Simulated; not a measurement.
Molecular dynamics on a 1×1×1 supercell (5 atoms) of Lu2CCl2 (R-3m), relaxed with r2SCAN+rVV10. Forces come from PBEsol: a Langevin thermostat at fixed volume, 1300 K, steps of 1.5 fs. Spin polarisation is off, nuclei are classical, and the run is far too short for thermal averages.

```yaml
crystal:
  lattice:
    - [1.7888171028, 1.0327740358, 9.0336395405]
    - [-1.7888171028, 1.0327740358, 9.0336395405]
    - [0.0, -2.0655480717, 9.0336395405]
  atoms:
    - { symbol: Lu, position: [0.1190886609, 0.1190886609, 0.1190886609] }
    - { symbol: Lu, position: [0.8809113391, 0.8809113391, 0.8809113391] }
    - { symbol: C, position: [0.5, 0.5, 0.5] }
    - { symbol: Cl, position: [0.7222671509, 0.7222671509, 0.7222671509] }
    - { symbol: Cl, position: [0.2777328491, 0.2777328491, 0.2777328491] }
kpoints:
  mp_grid: { grid: [4, 4, 4] }
hamiltonian:
  xc: pbesol
scf:
  occupations: { method: fermi_dirac, width: 0.112 }
md:
  ensemble: nvt_langevin
  temperature: 1300
  timestep: 1.5
  n_steps: 30
  initial_velocities: maxwell_boltzmann
  seed: 3257
```

Run as `dft run input.yaml --threads 4 --pin off --max-ram 4608MiB --backend cpu --events-out ev --progress --plain --runs-dir out`.

Task: What wall time did it need on 4 threads of Arm Neoverse N1, with other jobs on the host, load about 0.6 per core, and how much host memory at the peak?

Result: About 3.2 min, with a peak of 0.56 GiB.

```tsv
step	t (fs)	T (K)	free energy F from step 0 (meV/atom)	kinetic energy (meV/atom)	largest force (eV/Å)
0	0	1040	0.0	134.4	0.13
1	1.5	1122	0.3	145.1	0.34
2	3	1161	2.4	150.0	0.55
3	4.5	1144	6.0	147.9	0.76
4	6	1084	10.8	140.1	0.94
5	7.5	1190	16.3	153.8	1.09
6	9	1028	22.7	132.9	1.22
7	10.5	957	30.0	123.7	1.34
8	12	993	38.8	128.3	1.48
9	13.5	947	48.3	122.4	1.60
10	15	951	58.0	123.0	1.72
11	16.5	891	68.6	115.2	1.83
12	18	876	79.8	113.3	1.93
13	19.5	891	91.1	115.1	2.03
14	21	888	102.6	114.8	2.13
15	22.5	752	114.6	97.2	2.24
16	24	766	127.4	99.1	2.38
17	25.5	739	140.8	95.5	2.53
18	27	637	154.4	82.4	2.67
19	28.5	586	168.3	75.8	2.79
20	30	483	180.9	62.5	2.88
21	31.5	464	191.2	60.0	2.91
22	33	369	199.6	47.7	2.93
23	34.5	414	204.8	53.5	2.94
24	36	396	206.5	51.2	2.94
25	37.5	498	204.5	64.4	2.91
26	39	588	198.4	76.0	2.90
27	40.5	731	189.7	94.4	2.88
28	42	721	179.9	93.2	2.85
29	43.5	856	169.0	110.7	2.80
30	45	860	157.4	111.2	2.73
```

The temperature starts at 1040 K, is lowest at step 22 (369 K, 33 fs) and ends at 860 K. The thermostat hasn't had time to restore it. The atoms start on their lattice sites with kinetic energy alone, so much of it first passes into potential energy. The first value is 4/5 of the setting, since velocities are drawn without the motion of the centre of mass and T is counted over all atoms. By the last step the atoms have moved 0.23 Å in the root mean square, the drift of the whole cell taken out, 0.34 Å at most.

Positions (Å) and forces (eV/Å) at step 30:
```
Lu   0.024   0.013   3.132     1.923  -0.176   1.451
Lu  -0.015  -0.041  23.883    -0.050   0.519  -2.683
C    0.282   0.150  13.412    -1.325  -0.972   1.319
Cl   0.210  -0.320  19.590    -0.897   1.113  -1.665
Cl  -0.020   0.109   7.315     0.350  -0.484   1.578
```
